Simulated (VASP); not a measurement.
A run of VASP 6.6.1:

The input INCAR:

```
PREC = Accurate ; ENCUT = 520
EDIFF = 1E-6 ; ISMEAR = -1
SIGMA = 0.02 ; LREAL = Auto
LASPH = T ; NELM = 80
ALGO = Fast ; ISIF = 2
LWAVE = F ; LCHARG = F
GGA = PE ; NBANDS = 48
```

Contents of KPOINTS:

```
regular mesh
0
Gamma
  4 4 4
```

The input POSCAR:

```
BeH2O2
1.0
    4.8363210000      0.0000000000      0.0000000000
    0.0000000000      4.8443510000      0.0000000000
    0.0000000000      0.0000000000      5.7926850000
Be H O
4 8 8
Direct
    0.5794533916      0.1707638694      0.8749328991
    0.0794533916      0.3292361306      0.1250671009
    0.9205466084      0.8292361306      0.3749328991
    0.4205466084      0.6707638694      0.6250671009
    0.5019010932      0.4237713078      0.1944231016
    1.0019010932      0.0762286922      0.8055768984
   -0.0019010932      0.5762286922      0.6944231016
    0.4980989068      0.9237713078      0.3055768984
    0.6736296334      0.7491128027      0.9446757008
    0.1736296334      0.7508871973      0.0553242992
    0.8263703666      0.2508871973      0.4446757008
    0.3263703666      0.2491128027      0.5553242992
    0.4149350811      0.2743896381      0.1066317527
    0.9149350811      0.2256103619      0.8933682473
    0.0850649189      0.7256103619      0.6066317527
    0.5850649189      0.7743896381      0.3933682473
    0.5243321822      0.8357602944      0.8563686673
    0.0243321822      0.6642397056      0.1436313327
    0.9756678178      0.1642397056      0.3563686673
    0.4756678178      0.3357602944      0.6436313327
```

Potentials or basis: VASP PAW PBE potentials, release 64 (Be, H, O).

Launch:

```bash
$ cat potpaw_PBE.64/Be/POTCAR potpaw_PBE.64/H/POTCAR potpaw_PBE.64/O/POTCAR > POTCAR
$ mpirun -np 1 vasp_std > vasp.out
```

Hardware: 1 thread of AMD EPYC 7571, on a shared host.

Question: How long does it take, and how much memory?

Answer: Wall time 7.8 min on 1 thread of AMD EPYC 7571, on a shared host, peak memory 0.25 GiB. Counts: scf iterations 17, k points 27.
